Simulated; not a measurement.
A (100) slab of ScRu (Pm-3m (No. 221)), 8 planes, outer planes Ru (top) and Sc (bottom), with 8 atoms (Sc4Ru4) in a surface cell of A = 10.308 Å², as cut from the bulk:

```yaml
crystal:
  lattice:
    - [3.21068, 0.00000, 0.00000]
    - [0.00000, 3.21068, 0.00000]
    - [0.00000, 0.00000, 26.23738]
  atoms:
    - { symbol: Sc, position: [0.50000, 0.50000, 0.28585] }
    - { symbol: Ru, position: [0.00000, 0.00000, 0.34704] }
    - { symbol: Sc, position: [0.50000, 0.50000, 0.40822] }
    - { symbol: Ru, position: [0.00000, 0.00000, 0.46941] }
    - { symbol: Sc, position: [0.50000, 0.50000, 0.53059] }
    - { symbol: Ru, position: [0.00000, 0.00000, 0.59178] }
    - { symbol: Sc, position: [0.50000, 0.50000, 0.65296] }
    - { symbol: Ru, position: [0.00000, 0.00000, 0.71415] }
```

All numbers below come from an electronic-structure code, DFT PBE, scalar-relativistic, plane waves, PAW. Cutoff 420 eV; k points 11×11×1 on the computed 8-atom cell (Γ-centred); Gaussian smearing, width 0.10 eV; no spin polarisation. A dipole correction removes the field between periodic images along c.

Against the same 8 atoms in the bulk, the slab as cut lies 3.078 eV higher and the relaxed slab 2.866 eV higher.

(1) Work out the surface energy before and after relaxation.

(2) What is the ideal work of this cut, per area?

## Answers

(1) The slab has two faces, so γ = (E_slab − N·E_bulk)/(2A), the mean of both. As cut: 3.078/(2 × 10.308) = 0.1493 eV/Å², and 1 eV/Å² = 16.02 J/m², so γ = 2.39 J/m². Relaxed: 2.866/(2 × 10.308) = 0.1390 eV/Å² = 2.23 J/m². Relaxation recovers 7 % of the cost of cutting.

(2) Griffith's ideal work is 2γ: 4.78 J/m² if the new faces stay rigid, 4.45 J/m² if they relax. One thickness was run, 8 planes, so γ can still shift with it.

Wall-clock times, where recorded: PBE cell relaxation (2 atoms), 4.8 s on 4 threads of Arm Neoverse V1; PBE single point (2 runs, 2 to 8 atoms), 1.8 to 38 s each on one thread (processor not recorded); PBE relaxation (8 atoms), 3.8 min on one thread (processor not recorded). The times give a sense of scale, and aren't a controlled comparison. Some hosts were shared, so the times are rough. The program was a development build.
